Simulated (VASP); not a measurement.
# MoP: how does this run end? (STM pictures by Tersoff and Hamann)

MoP, slab, 8 atoms in the cell. PBE, Tersoff-Hamann STM maps; PAW potentials Mo_sv, P (PBE set).

INCAR.step1:
```
SYSTEM = MoP
ALGO = Normal
EDIFF = 1E-7
ENCUT = 500
GGA = PE
ISMEAR = 0
KPAR = 4
LASPH = .True.
LCHARG = .False.
LMAXMIX = 4
LREAL = .False.
LWAVE = .True.
NBANDS = 54
NELM = 120
PREC = Accurate
SIGMA = 0.02
```

INCAR.step2, as INCAR.step1 but for:
```
- KPAR = 4
- LWAVE = .True.
+ EINT = 30 31
+ ISTART = 1
+ LPARD = .True.
+ LWAVE = .False.
+ NBMOD = -3
```

KPOINTS:
```
Automatic mesh
0
Gamma
  10 10 1
  0 0 0
```

POSCAR:
```
MoP
1.0
    3.1910000000      0.0000000000      0.0000000000
    0.0000000000      3.2230000535      0.0000000000
    0.0000000000      0.0000000000     24.3039997422
Mo P
4 4
Direct
    0.0000000000      0.5000000000      0.3085911817
    0.0000000000      0.0000000000      0.4234364727
    0.0000000000      0.5000000000      0.5382817637
    0.0000000000      0.0000000000      0.6531270547
    0.5000000000      0.0000000000      0.3468729453
    0.5000000000      0.5000000000      0.4617182363
    0.5000000000      0.0000000000      0.5765635273
    0.5000000000      0.5000000000      0.6914088183
```

Commands (each step's output is kept before the next begins):
```
cat potpaw_PBE.64/Mo_sv/POTCAR potpaw_PBE.64/P/POTCAR > POTCAR
cp INCAR.step1 INCAR
mpirun -np 4 vasp_std > vasp.out
cp INCAR.step2 INCAR
mpirun -np 1 vasp_std > vasp.out
mv PARCHG PARCHG.sample_bias_-0.8_V
mpirun -np 1 vasp_std > vasp.out
mv PARCHG PARCHG.sample_bias_+0.8_V
mpirun -np 1 vasp_std > vasp.out
mv PARCHG PARCHG.sample_bias_-1.6_V
mpirun -np 1 vasp_std > vasp.out
mv PARCHG PARCHG.sample_bias_+1.6_V
```

## Answer

The run ends normally, but its results are wrong: mean density at the tip off by up to 100 %.

Cause: window far above the bands computed.

Changes that mend it:
```
(step 2)
- EINT = 30 31
+ EINT = -0.8 0
(step 3)
- EINT = 30 31
+ EINT = 0 0.8
(step 4)
- EINT = 30 31
+ EINT = -1.6 0
(step 5)
- EINT = 30 31
+ EINT = 0 1.6
```

The working inputs serve as the yardstick here. Their own meshes and cutoffs needn't be converged.

Time and hardware: 3 timed runs behind this (inputs of 8 atoms) took 3.9 to 91 min of wall time each, on 4 MPI ranks of Intel Xeon Platinum 8259CL (Skylake/Cascade Lake). Of these: PBE relaxation, 91 min. The hosts were shared with other jobs.
